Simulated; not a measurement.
## All-electron card of CrAgO$_{2}$

```
Cr Ag O
1.0
     1.49250    0.86170    6.17000
    -1.49250    0.86170    6.17000
     0.00000   -1.72339    6.17000
Cr Ag O
1 1 2
Cartesian
  0.0000 0.0000 9.2550
  0.0000 0.0000 0.0000
  0.0000 0.0000 2.0713
  0.0000 0.0000 16.4387
```

Atoms are numbered in the order listed.

The cell is COD entry 7209332, as deposited and not checked against the literature; nothing was relaxed.

Semilocal functionals without U often leave such compounds metallic or with too small a gap, and the real magnetic order may differ.

The magnetic state is the one reached from the start moments; no search over orders was made, so it needn't be the ground state.

All numbers are computed: DFT, PBE, all-electron LAPW, scalar-relativistic; DFT, PBE, PAW with the program's default frozen-core files, scalar-relativistic.

For LAPW: a Γ-centred 13×13×13 k mesh, Fermi–Dirac smearing of 0.03 eV, basis error target 1 meV/atom, spin-polarised from start moments Cr1 3 μB. PAW takes a cutoff of 420 eV at this cell. The runs share mesh, smearing and spin set-up. Values come from LAPW unless marked.

| Quantity | Value |
| --- | --- |
| Pressure at this cell | 4.25 GPa |
| Band gap | 0.63 eV, indirect from the line S2 (0.66, 0, 0.34)–F (0.5, 0, 0.5) to Γ |
| Stress xx, yy, zz (compression positive) | 3.20, 3.20, 6.34 GPa |
| Largest force | 0.01169 Ha/bohr on O3 |
| Moment of the cell | 3.00 μB |
| Moments in the spheres | Cr1 2.66, Ag2 0.03, O3 0.01 μB |
| Smallest direct gap on the path | 1.45 eV |
| Löwdin charges (with 0.17 e of the cell spilling out of the atomic basis, so their sizes and signs hang on that basis) | Cr1 1.19, Ag2 0.53, O3 -0.77 e |
| Bader charges (from the PAW run) | Cr1 +1.74, Ag2 +0.48, O3 -1.11 e |
| Volume per atom | 11.90 Å³ |

Run times: of two timed runs behind this (inputs of 4 atoms), the shorter took 86 s of wall time and the longer 10 min, on one thread (processor not recorded). The program was a development build.
